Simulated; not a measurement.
**MnV2O6: does the functional change the magnetic order?**

```
CELL_PARAMETERS angstrom
9.28900 -3.53500 0.00000
4.64450 1.76750 0.00000
-2.60335 0.00000 6.24185
ATOMIC_POSITIONS crystal
Mn 0.00000 0.00000 0.00000
V 0.40470 0.80940 0.35240
V 0.09530 0.19060 0.64760
O 0.32850 0.65700 0.11590
O 0.17150 0.34300 0.88410
O 0.48280 0.96560 0.28840
O 0.01720 0.03440 0.71160
O 0.34695 0.69390 0.56400
O 0.15305 0.30610 0.43600
Mn 0.50000 0.00000 0.00000
V 0.90470 0.80940 0.35240
V 0.59530 0.19060 0.64760
O 0.82850 0.65700 0.11590
O 0.67150 0.34300 0.88410
O 0.98280 0.96560 0.28840
O 0.51720 0.03440 0.71160
O 0.84695 0.69390 0.56400
O 0.65305 0.30610 0.43600
```

The same starts (parallel, antiparallel patterns that fit this cell, and no moments) were run with plane-wave PAW DFT (atoms fixed, collinear spin, no spin-orbit coupling; 4×7×4 Γ-centred mesh, fermi-dirac occupations of width 0.050 eV) at these levels: r2SCAN, 500 eV; r2SCAN with U_eff = 2.7 eV on Mn d, U_eff = 1.0 eV on V d (all-electron-ortho-atomic projectors), 500 eV.

How do order, exchange and moments depend on the level?

The runs give, at zero smearing:

```csv
level,lowest state,mean moment on Mn (μB),parallel less best compensated antiparallel (meV per Mn),gain over no moments (meV per Mn)
r2SCAN,parallel moments,4.07,-13,3800
r2SCAN + U,parallel moments,4.17,-11,4819
```

Site moments are taken in small spheres that don't touch (radius about 0.4 of the atom's shortest bond), so those of the magnetic atoms read low. Both levels favour parallel moments: the difference runs from -13 to -11 meV per Mn.

The cell is that of a Crystallography Open Database entry, unchanged but doubled along one cell vector so that moments can oppose.

Caveats: only orders that fit this cell were tried, so the true order may need a larger cell or canted moments; atoms and cell are held at the entry's values; differences under about 5 meV per magnetic atom weren't tested against a denser mesh or another U, and are taken as unresolved; the U is a value in common use, not computed for this crystal; the state without moments isn't the paramagnet, so the last column is no ordering energy, and a U inflates it.
